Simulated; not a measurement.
# HgS (Fm-3m): settings compared

The runs below take HgS through band structure, single point, equation of state, with RPBE, revPBE.

All numbers are computed with an electronic-structure code; they aren't measurements. Logs are shortened: lines on timing, memory, paths and dates and some standing lists are left out, and cuts for length are marked.

### 1 The structure

The structure is cubic, space group Fm-3m (No. 225). The conventional cell has a = 5.582 Å, b = 5.582 Å, c = 5.582 Å, α = 90.00°, β = 90.00°, γ = 90.00°. Around Hg (site symmetry m-3m) lie 6 S at 2.79 Å. S (site symmetry m-3m) is surrounded by 6 Hg at 2.79 Å.

Measurements of this composition are mostly on another form, of space group No. 152.

### 2 Band structure, RPBE

The input, input.yaml:

```yaml
crystal:
  lattice:
    - [0.0, 2.790765, 2.790765]
    - [2.790765, 0.0, 2.790765]
    - [2.790765, 2.790765, 0.0]
  atoms:
    - { symbol: Hg, position: [0.0, 0.0, 0.0] }
    - { symbol: S, position: [0.5, 0.5, 0.5] }
hamiltonian:
  xc: rpbe
  pseudopotentials: { kind: paw }
kpoints:
  mp_grid: { grid: [8, 8, 8] }
  band_path:
    path:
      - [[0.0, 0.0, 0.0], [0.5, 0.0, 0.5], [0.5, 0.25, 0.75], [0.375, 0.375, 0.75], [0.0, 0.0, 0.0], [0.5, 0.5, 0.5], [0.625, 0.25, 0.625], [0.5, 0.25, 0.75], [0.5, 0.5, 0.5], [0.375, 0.375, 0.75]]
      - [[0.625, 0.25, 0.625], [0.5, 0.0, 0.5]]
    npoints: 14
scf:
  occupations: { method: fermi_dirac, width: 0.05 }
  n_extra_bands: 6
output:
  forces: true
  stress: true
  eigenvalues: true
  fatbands: false
  write_density: true
  write_potential: true
  elf: true
  volumetric_format: npy
```

Potentials or basis: built-in PAW.

On the command line:

```console
$ dft run input.yaml --threads 2 --pin off --max-ram 5120MiB --backend cpu --events-out ev --progress --plain --runs-dir out
```

What it wrote:

```text
Warning: RAYON_NUM_THREADS=2 ignored (pool sized by the plan → 2); use --threads N
scf.n_extra_bands = 6 over 13 filled bands (N_el = 26.0): the run solves 19 bands
Engine: dft, aarch64-unknown-linux-gnu
Pseudopotentials: kind: paw
Pseudopotential: Hg, paw, valence charge 20, recommended cutoff 420 eV (normal), Hg.paw
Pseudopotential: S, paw, valence charge 6, recommended cutoff 420 eV (normal), S.paw
Functional definition: RPBE
  parameter kappa = 0.804
  parameter beta = 0.06672455060314922
  exchange = rpbe_x(kappa = kappa, mu = beta*pi^2/3)
  correlation = pbe_c(beta = beta)
Crystal: 2 atoms, lattice volume = 43.471 Å³
Basis set: ecut = 420 eV, 869 PW (Γ), exchange–correlation on 54×54×54 points (8 copies of the dense FFT grid, shifted against one another)
Bands: 19, of which v1, the nominal top of the filled ones, is band 13 counted from 1 (12 counted from 0)
Symmetry: 48 space group operations
Space group: Fm-3m (ITA 225), of the structure as read, at distance tolerance 3.5e-5 Å
k-points: 29 of 512
Non-local potential: Hg, projectors of the file, l = 0: 3, l = 1: 2, l = 2: 2, l = 3: 1
Non-local potential: S, projectors of the file, l = 0: 2, l = 1: 2, l = 2: 2
PAW form: soft (Blöchl's): semilocal exchange-correlation on the pseudo side does not see the compensation charge
PAW frozen core: Hg, regenerated for the run's functional, and the local potential with it (the file was generated under x = pbe(κ = 0.804, μ = 0.2195149727645171), c = pbe(β = 0.06672455060314922))
PAW frozen core: S, regenerated for the run's functional, and the local potential with it (the file was generated under x = pbe(κ = 0.804, μ = 0.2195149727645171), c = pbe(β = 0.06672455060314922))
PAW one-centre angular grid: Hg, 590 points (default); XC on 64 Gauss nodes
PAW one-centre angular grid: S, 110 points (default); XC on 64 Gauss nodes
Initial density: superposition of atomic densities (neutral atoms: chi_scale 0, normalization atom), corrected by the library's trained network
Initial wavefunctions: pseudopotential atomic-orbital guess
Functional: x = rpbe, c = pbe(β = 0.06672455060314922)
SCF iter   1: F=—  HF=-14733.443566 eV  |F-HF|=—  |Δ(HF+E_count)|=         —  Δρ=2.45e-3  dr2=2.46e-3  ethr=1.77e-3  ⟨swp⟩=5.1  Hψ=2594  notcnv=0  defer=1
preconditioner: auto → Kerker (q_TF=auto, 2.504 Å⁻¹)  [metal: Δε(μ)=0.071 eV  Ē_g=13.284 eV  σ=0.050 eV  W_gap=0.34  n_scr=14 (ndim 8)  ℏωp=23.9 eV  f_vac=0.009  D(μ)=1.19/eV (n_scr^D=8)]
SCF iter   2: F=—  HF=-14733.444030 eV  |F-HF|=—  |Δ(HF+E_count)|=   4.64e-4  Δρ=1.11e-3  dr2=4.89e-4  ethr=9.47e-6  ⟨swp⟩=2.1  Hψ=962  notcnv=0  defer=23
SCF iter   3: F=—  HF=-14733.444031 eV  |F-HF|=—  |Δ(HF+E_count)|=   1.19e-6  Δρ=3.75e-4  dr2=6.53e-5  ethr=1.88e-6  ⟨swp⟩=2.2  Hψ=686  notcnv=0  defer=23
SCF iter   4: F=—  HF=-14733.444072 eV  |F-HF|=—  |Δ(HF+E_count)|=   4.11e-5  Δρ=1.04e-4  dr2=4.66e-6  ethr=2.51e-7  ⟨swp⟩=2.7  Hψ=779  notcnv=0  defer=23
SCF iter   5: F=—  HF=-14733.444081 eV  |F-HF|=—  |Δ(HF+E_count)|=   8.72e-6  Δρ=4.25e-5  dr2=8.16e-7  ethr=1.79e-8  ⟨swp⟩=2.0  Hψ=762  notcnv=0  defer=23
SCF iter   6: F=-14733.444084 eV  HF=-14733.444084 eV  |F-HF|=9.61e-8  |Δ(HF+E_count)|=   2.85e-6  Δρ=7.09e-6  dr2=1.63e-8  ethr=3.85e-10  ⟨swp⟩=9.9  Hψ=3825  notcnv=0
SCF 1 converged in 6 iterations: F = -14733.444084 eV  dr2 = 1.63e-8
NSCF: frozen V_eff on 142 k-points
SCF converged after 6 iterations
Free energy (F): -14733.444084 eV
Harris-Foulkes:  -14733.444084 eV  (|F-HF|=9.61e-8)
Internal energy: -14733.435192 eV  (E = F + TS)
E sigma→0 (E₀):  -14733.439638 eV
Entropy (-TS):   -0.008892 eV (-4.446 meV/atom)
Fermi energy:    10.346314 eV
--- Per-component energies (eV) ---
  E_band       = -435.031888
  E_kinetic    = 707.841460
  E_local      = -3043.549060  (includes V_loc(G=0)·N_el)
  E_nonlocal   = 101.399904
  E_hartree    = 1295.908212
  E_xc         = -316.711354
  E_vxc        = -347.861097  (∫ρ·V_xc dr)
  E_paw        = -10562.282361  (= ΣΔE_a)
  E_vpaw       = -444.677925  (= ΣTr[D̂ρ^β])
  E_aug_tail   = 0.000955  (compensation charges beyond the density's cutoff)
  E_ewald      = -2915.948986
  E_core_change = -0.093962  (= ΣΔE_core)
  E_smearing   = -0.008892  (= −TS)
  E_closure    = 0.000000  (closes the sum)
  Σ components = -14733.444084   (vs F -14733.444084, Δ=0.00e0)
--- Forces (eV/Å), atoms counted from 1 ---
  atom   1  Hg    -0.00000000     0.00000000    -0.00000000
  atom   2  S      0.00000000    -0.00000000     0.00000000
  max |Σ_I F_I| component: 5.29e-30 eV/Å
--- Stress (GPa, compression-positive) ---
        1.899420       0.000000      -0.000000
       -0.000000       1.899420      -0.000000
       -0.000000       0.000000       1.899420
  P = ⅓ Tr σ = 1.8994 GPa (18.994 kbar)
--- Band table (eV; the first three rows and the last of 29) ---
  k-point 0: bands = ["-103.6845", "-52.1921", "-52.1921", "-52.1921", "-2.7846", "4.1831", "4.1831", "4.1831", "4.1888", "4.1888", "9.1124", "9.1124", "9.1124", "9.5691", "19.9340", "19.9340", "19.9340", "21.3331", "21.3926"]
  k-point 1: bands = ["-103.6845", "-52.1924", "-52.1922", "-52.1922", "-2.6542", "4.0926", "4.0926", "4.1457", "4.2283", "4.2283", "7.6867", "9.2989", "9.2989", "11.0627", "18.3610", "19.3034", "19.3034", "20.7427", "20.7427"]
  k-point 2: bands = ["-103.6845", "-52.1929", "-52.1923", "-52.1923", "-2.3048", "3.8823", "3.8823", "3.9702", "4.3382", "4.3382", "6.3913", "9.7534", "9.7534", "12.5606", "16.5196", "17.7188", "17.7188", "20.9664", "21.1691"]
  k-point 28: bands = ["-103.6845", "-52.1932", "-52.1932", "-52.1928", "-1.7366", "3.8172", "4.1288", "4.1288", "4.6036", "4.9968", "6.8175", "7.1564", "7.1564", "12.5250", "16.7484", "17.7967", "17.7967", "22.8204", "22.8204"]
```

rho_z.tsv:

```text
# z_ang	rho[e/angstrom^3]
# format = dft-planar-average/11
# lattice	0.000000000	2.790765000	2.790765000
# lattice	2.790765000	0.000000000	2.790765000
# lattice	2.790765000	2.790765000	0.000000000
# sites	2
# site	80	0.000000000	0.000000000	0.000000000
# site	16	2.790765000	2.790765000	2.790765000
0.000000	1.376445e0
0.146175	1.322301e0
0.292351	1.174931e0
0.438526	9.707865e-1
0.584702	7.531639e-1
0.730877	5.605556e-1
[... 19 lines left out ...]
3.654387	1.174931e0
3.800562	1.322301e0
```

Wall time 2.6 s (2 threads of Arm Neoverse V1, shared host); peak memory 0.32 GiB.

Results:

```
Free energy            : -14733.4441 eV
Pressure               : 1.9 GPa
Band gap on the k mesh : none (metal or under the smearing width)
```

Levels at the corners of the path, in eV from the Fermi level:
```
point  band 9  band 10  band 11  band 12  band 13  band 14  band 15  band 16  band 17  band 18
    Γ   -6.16    -6.16    -1.23    -1.23    -1.23    -0.78     9.59     9.59     9.59    10.99
    X   -5.74    -5.17    -4.27    -2.43    -2.43    -1.55     6.79     9.09    10.62    10.62
    W   -5.74    -5.35    -3.53    -3.19    -3.19     2.18     6.40     7.45     7.45    12.47
    K   -5.80    -5.54    -3.98    -3.56    -1.46     0.89     6.47     8.09     8.47    10.48
    Γ   -6.16    -6.16    -1.23    -1.23    -1.23    -0.78     9.59     9.59     9.59    10.99
    L   -5.85    -5.85    -4.80     0.11     0.11     3.31     4.77     5.67     5.67    12.09
    U   -5.80    -5.54    -3.98    -3.56    -1.46     0.89     6.47     8.09     8.47    10.48
    W   -5.74    -5.35    -3.53    -3.19    -3.19     2.18     6.40     7.45     7.45    12.47
    L   -5.85    -5.85    -4.80     0.11     0.11     3.31     4.77     5.67     5.67    12.09
    K   -5.80    -5.54    -3.98    -3.56    -1.46     0.89     6.47     8.09     8.47    10.48
    U   -5.80    -5.54    -3.98    -3.56    -1.46     0.89     6.47     8.09     8.47    10.48
    X   -5.74    -5.17    -4.27    -2.43    -2.43    -1.55     6.79     9.09    10.62    10.62
```

Caveat: spin-orbit coupling is left out, which moves the levels of the heavy elements; the PAW data sets come from PBE, with cores solved anew for the run's functional, which leaves a small shift of forces and pressure.

### 3 Single point, revPBE, 20.43 Å³/atom (volume scaled by 0.94)

The input, input.yaml:

```yaml
crystal:
  lattice:
    - [0.0, 2.7337946267, 2.7337946267]
    - [2.7337946267, 0.0, 2.7337946267]
    - [2.7337946267, 2.7337946267, 0.0]
  atoms:
    - { symbol: Hg, position: [0.0, 0.0, 0.0] }
    - { symbol: S, position: [0.5, 0.5, 0.5] }
hamiltonian:
  xc: revpbe
  pseudopotentials: { kind: paw }
kpoints:
  mp_grid: { grid: [8, 8, 8] }
scf:
  occupations: { method: fermi_dirac, width: 0.05 }
output:
  forces: true
  stress: true
  eigenvalues: true
```

Potentials or basis: built-in PAW.

On the command line:

```console
$ dft run input.yaml --threads 2 --pin off --max-ram 5120MiB --backend cpu --events-out ev --progress --plain --runs-dir out
```

It took 0.82 s on 2 threads of Arm Neoverse V1, shared host; peak memory 0.29 GiB.

It converged, with:

- Free energy: -14728.2290 eV
- Pressure: 5.9 GPa
- Band gap on the k mesh: none (metal or under the smearing width)

Caveat: the PAW data sets come from PBE, with cores solved anew for the run's functional, which leaves a small shift of forces and pressure.

### 4 Single point, revPBE, 20.87 Å³/atom (volume scaled by 0.96)

input.yaml: that of step 3 with these lines changed.

```diff
@@ -2,5 +2,5 @@
   lattice:
-    - [0.0, 2.7337946267, 2.7337946267]
-    - [2.7337946267, 0.0, 2.7337946267]
-    - [2.7337946267, 2.7337946267, 0.0]
+    - [0.0, 2.7530473358, 2.7530473358]
+    - [2.7530473358, 0.0, 2.7530473358]
+    - [2.7530473358, 2.7530473358, 0.0]
   atoms:
@@ -19 +19,5 @@
   eigenvalues: true
+  write_density: true
+  write_potential: true
+  elf: true
+  volumetric_format: npy
```

On the command line:

```console
$ dft run input.yaml --threads 2 --pin off --max-ram 5120MiB --backend cpu --events-out ev --progress --plain --runs-dir out
```

Run time: 1.1 s. Hardware: 2 threads of Arm Neoverse V1, shared host; peak memory 0.3 GiB.

The run converged. Its results:

```
Free energy            : -14728.2563 eV
Pressure               : 4.2 GPa
Band gap on the k mesh : none (metal or under the smearing width)
```

Caveat: the PAW data sets come from PBE, with cores solved anew for the run's functional, which leaves a small shift of forces and pressure.

### 5 Single point, revPBE, 21.30 Å³/atom (volume scaled by 0.98)

The input, input.yaml:

```yaml
crystal:
  lattice:
    - [0.0, 2.7720344692, 2.7720344692]
    - [2.7720344692, 0.0, 2.7720344692]
    - [2.7720344692, 2.7720344692, 0.0]
  atoms:
    - { symbol: Hg, position: [0.0, 0.0, 0.0] }
    - { symbol: S, position: [0.5, 0.5, 0.5] }
hamiltonian:
  xc: revpbe
  pseudopotentials: { kind: paw }
kpoints:
  mp_grid: { grid: [8, 8, 8] }
scf:
  occupations: { method: fermi_dirac, width: 0.05 }
output:
  forces: true
  stress: true
  eigenvalues: true
```

On the command line:

```console
$ dft run input.yaml --threads 2 --pin off --max-ram 5120MiB --backend cpu --events-out ev --progress --plain --runs-dir out
```

It took 0.83 s on 2 threads of Arm Neoverse V1, shared host; peak memory 0.29 GiB.

Results (log left out):

```yaml
Free_energy: -14728.2746 eV
Pressure: 2.6 GPa
Band_gap_on_the_k_mesh: none (metal or under the smearing width)
```

Caveat: the PAW data sets come from PBE, with cores solved anew for the run's functional, which leaves a small shift of forces and pressure.

### 6 Single point, revPBE, 21.74 Å³/atom

input.yaml: that of step 5 with these lines changed.

```diff
@@ -2,5 +2,5 @@
   lattice:
-    - [0.0, 2.7720344692, 2.7720344692]
-    - [2.7720344692, 0.0, 2.7720344692]
-    - [2.7720344692, 2.7720344692, 0.0]
+    - [0.0, 2.790765, 2.790765]
+    - [2.790765, 0.0, 2.790765]
+    - [2.790765, 2.790765, 0.0]
   atoms:
@@ -19 +19,5 @@
   eigenvalues: true
+  write_density: true
+  write_potential: true
+  elf: true
+  volumetric_format: npy
```

Potentials or basis: built-in PAW.

On the command line:

```console
$ dft run input.yaml --threads 2 --pin off --max-ram 5120MiB --backend cpu --events-out ev --progress --plain --runs-dir out
```

Wall time 1.5 s (2 threads of Arm Neoverse V1, shared host); peak memory 0.3 GiB.

It converged, with:

```
Free energy            : -14728.2848 eV
Pressure               : 1.2 GPa
Band gap on the k mesh : none (metal or under the smearing width)
```

Caveat: the PAW data sets come from PBE, with cores solved anew for the run's functional, which leaves a small shift of forces and pressure.

### 7 Single point, revPBE, 22.17 Å³/atom (volume scaled by 1.02)

The input, input.yaml:

```yaml
crystal:
  lattice:
    - [0.0, 2.809247426, 2.809247426]
    - [2.809247426, 0.0, 2.809247426]
    - [2.809247426, 2.809247426, 0.0]
  atoms:
    - { symbol: Hg, position: [0.0, 0.0, 0.0] }
    - { symbol: S, position: [0.5, 0.5, 0.5] }
hamiltonian:
  xc: revpbe
  pseudopotentials: { kind: paw }
kpoints:
  mp_grid: { grid: [8, 8, 8] }
scf:
  occupations: { method: fermi_dirac, width: 0.05 }
output:
  forces: true
  stress: true
  eigenvalues: true
```

On the command line:

```console
$ dft run input.yaml --threads 2 --pin off --max-ram 5120MiB --backend cpu --events-out ev --progress --plain --runs-dir out
```

Wall time 0.85 s (2 threads of Arm Neoverse V1, shared host); peak memory 0.3 GiB.

It converged, with:

| Property | Result |
| --- | --- |
| Free energy | -14728.2879 eV |
| Pressure | 0.0 GPa |
| Band gap on the k mesh | none (metal or under the smearing width) |

Caveat: the PAW data sets come from PBE, with cores solved anew for the run's functional, which leaves a small shift of forces and pressure.

### 8 Single point, revPBE, 22.60 Å³/atom (volume scaled by 1.04)

input.yaml: that of step 7 with these lines changed.

```diff
@@ -2,5 +2,5 @@
   lattice:
-    - [0.0, 2.809247426, 2.809247426]
-    - [2.809247426, 0.0, 2.809247426]
-    - [2.809247426, 2.809247426, 0.0]
+    - [0.0, 2.8274898036, 2.8274898036]
+    - [2.8274898036, 0.0, 2.8274898036]
+    - [2.8274898036, 2.8274898036, 0.0]
   atoms:
```

On the command line:

```console
$ dft run input.yaml --threads 2 --pin off --max-ram 5120MiB --backend cpu --events-out ev --progress --plain --runs-dir out
```

Run time: 0.86 s. Hardware: 2 threads of Arm Neoverse V1, shared host; peak memory 0.3 GiB.

The run converged. Its results:

```yaml
Free_energy: -14728.2847 eV
Pressure: -1.1 GPa
Band_gap_on_the_k_mesh: none (metal or under the smearing width)
```

Caveat: the PAW data sets come from PBE, with cores solved anew for the run's functional, which leaves a small shift of forces and pressure.

### 9 Single point, revPBE, 23.04 Å³/atom (volume scaled by 1.06)

input.yaml: that of step 8 with these lines changed.

```diff
@@ -2,5 +2,5 @@
   lattice:
-    - [0.0, 2.8274898036, 2.8274898036]
-    - [2.8274898036, 0.0, 2.8274898036]
-    - [2.8274898036, 2.8274898036, 0.0]
+    - [0.0, 2.8454997784, 2.8454997784]
+    - [2.8454997784, 0.0, 2.8454997784]
+    - [2.8454997784, 2.8454997784, 0.0]
   atoms:
@@ -19 +19,5 @@
   eigenvalues: true
+  write_density: true
+  write_potential: true
+  elf: true
+  volumetric_format: npy
```

Potentials or basis: built-in PAW.

On the command line:

```console
$ dft run input.yaml --threads 2 --pin off --max-ram 5120MiB --backend cpu --events-out ev --progress --plain --runs-dir out
```

Wall time 1.1 s (2 threads of Arm Neoverse V1, shared host); peak memory 0.3 GiB.

It converged, with:

| Item | Value |
| --- | --- |
| Free energy | -14728.2759 eV |
| Pressure | -2.1 GPa |
| Band gap on the k mesh | none (metal or under the smearing width) |

Caveat: the PAW data sets come from PBE, with cores solved anew for the run's functional, which leaves a small shift of forces and pressure.

### 10 Equation of state, revPBE

No new run: the results of the series are fitted here.

What came out:

* Equilibrium volume: 22.16 Å³/atom
* Bulk modulus: 59 GPa
* Pressure derivative of the bulk modulus: 5.2

Energy against volume, from the lowest point:
```tsv
volume (Å³/atom)	energy (meV/atom)
20.431	29.45
20.866	15.78
21.301	6.64
21.736	1.54
22.170	0.00
22.605	1.61
23.040	6.01
```

Caveat: the potentials were made for another functional, which shifts forces and pressure. The run has no spin-orbit coupling, so splittings on Hg are missing.
